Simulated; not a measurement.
Calculated Sn-119 Mössbauer parameters for Sn7Os3

Cell: an entry of the Crystallography Open Database (COD) whose atoms were relaxed with PBE, the cell held.

```cif
data_Sn7Os3
_symmetry_space_group_name_H-M 'Im-3m'
_symmetry_Int_Tables_number 229
_cell_length_a 9.3850
_cell_length_b 9.3850
_cell_length_c 9.3850
_cell_angle_alpha 90.000
_cell_angle_beta 90.000
_cell_angle_gamma 90.000
loop_
_atom_site_label
_atom_site_type_symbol
_atom_site_symmetry_multiplicity
_atom_site_Wyckoff_symbol
_atom_site_fract_x
_atom_site_fract_y
_atom_site_fract_z
Sn1 Sn 16 f 0.1613 0.1613 0.1613
Sn9 Sn 12 d 0.2500 0.0000 0.5000
Os Os 12 e 0.3441 0.0000 0.0000
```

One atom of each set is listed; the run and its k-mesh use a cell of 20 atoms with edges of 8.13, 8.13, 8.13 Å.

The numbers come from a DFT calculation (PBE, plane waves and PAW, scalar-relativistic, 420 eV cutoff, Γ-centred 5×5×5 k-points, Fermi–Dirac smearing 0.05 eV).

Isomer shifts (against SnO₂) follow from the electron density at the nucleus, δ = α(ρ − ρ₀), with α = 0.099 mm s⁻¹ a₀³ and ρ₀ = 183191.44 a₀⁻³ from a line fitted to 8 measured compounds at this level of theory (rms miss 0.12 mm/s). ΔE_Q = ½eQV_zz(1 + η²/3)^½ with Q = -0.132 b for the 23.9 keV state.

Sites: Sn1 (8 atoms; 3 Os at 2.74 Å, 4 Sn at 2.89–3.03 Å); Sn9 (6 atoms; 4 Os at 2.77 Å; also 4 Sn at 3.32 Å).

```
component  δ (mm/s)  |ΔE_Q| (mm/s)
        A      1.75           1.00
        B      1.92           1.81
```

Task: Which site most likely gives which simulated component?

Result: By the calculation, A is Sn1, B is Sn9. The shifts of Sn1, Sn9 are in the range of covalently or intermetallically bonded tin.

At this cell the principal stresses reach 5 GPa in size with PBE, which can matter for small gradients. The run finds no gap above 0.1 eV (a metal, or nearly one), so the gradients can move by 10 % or more with the k-mesh. Without spin–orbit coupling the gradients at and beside Os can be off by some per cent, at some sites by more.

Run time: the run behind this (20 atoms in its input) took 1.8 min of wall time on one thread of Intel Xeon Platinum 8488C (Sapphire Rapids), with a peak memory of 1.2 GiB. Launch command: `dft run input.yaml --threads 1 --pin off --max-ram 3072MiB --backend cpu --events-out ev --progress --plain --runs-dir out`. The host was shared, so the time is rough. The program was a development build.
